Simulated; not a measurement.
# Band structure of LuAs

```
CELL_PARAMETERS angstrom
0.00000 2.83819 2.83819
2.83819 0.00000 2.83819
2.83819 2.83819 0.00000
ATOMIC_POSITIONS crystal
Lu 0.50000 0.50000 0.50000
As 0.00000 0.00000 0.00000
```

Atom numbers follow the list: Lu1, As2.

The conventional cell has a = 5.676 Å, b = 5.676 Å, c = 5.676 Å, α = 90.00°, β = 90.00°, γ = 90.00°. Around Lu (atom 1) lie 6 As at 2.84 Å. Around As (atom 2) lie 6 Lu at 2.84 Å.

Structure from Materials Project entry mp-2017 (possibly hypothetical), not relaxed further.

Spin–orbit coupling is left out, though it moves levels of the heavy atoms by tenths of an eV or more.

The calculation used DFT, PBE, all-electron LAPW, scalar-relativistic.

Numerical set-up: a Γ-centred 10×10×10 k mesh, Fermi–Dirac smearing of 0.08 eV, basis error target 0.5 meV/atom, no spin polarisation.

Points in fractions of the reciprocal vectors of this cell: Γ (0, 0, 0), X (0.5, 0, 0.5), U (0.625, 0.25, 0.625), K (0.375, 0.375, 0.75), L (0.5, 0.5, 0.5), W (0.5, 0.25, 0.75). The path joins them by straight lines in the order Γ–X–U–K–Γ–L–W–X; legs that retrace an earlier one aren't tabulated. Energies are in eV from the Fermi level.

Question: Is there a gap?

Answer: none: bands cross the Fermi level, a metal.

Question: List the levels between -20 and 3 eV at the symmetry points.

Answer: 
Γ: -11.62, -4.92 (×3), -4.89, -4.84 (×3), 0.59 (×3), 1.50 (×3), 2.39 (×2)
X: -10.29, -4.90 (×2), -4.87, -4.86 (×3), -4.85, -3.33, -0.91 (×2), -0.54, 2.85
U: -10.07, -4.91, -4.88, -4.87, -4.86, -4.85 (×2), -4.85, -3.23, -3.10, -1.58, 1.25
K: -10.07, -4.91, -4.88, -4.87, -4.86, -4.85 (×2), -4.85, -3.23, -3.10, -1.58, 1.25
L: -9.91, -5.11, -4.87 (×3), -4.85 (×2), -4.84, -4.83, -2.14 (×2)
W: -10.04, -4.90, -4.88 (×2), -4.86 (×2), -4.85, -4.84, -2.81 (×2), -2.75

The run behind this (2 atoms in its input) took 26 s of wall time on one thread (processor not recorded). The program was a development build.
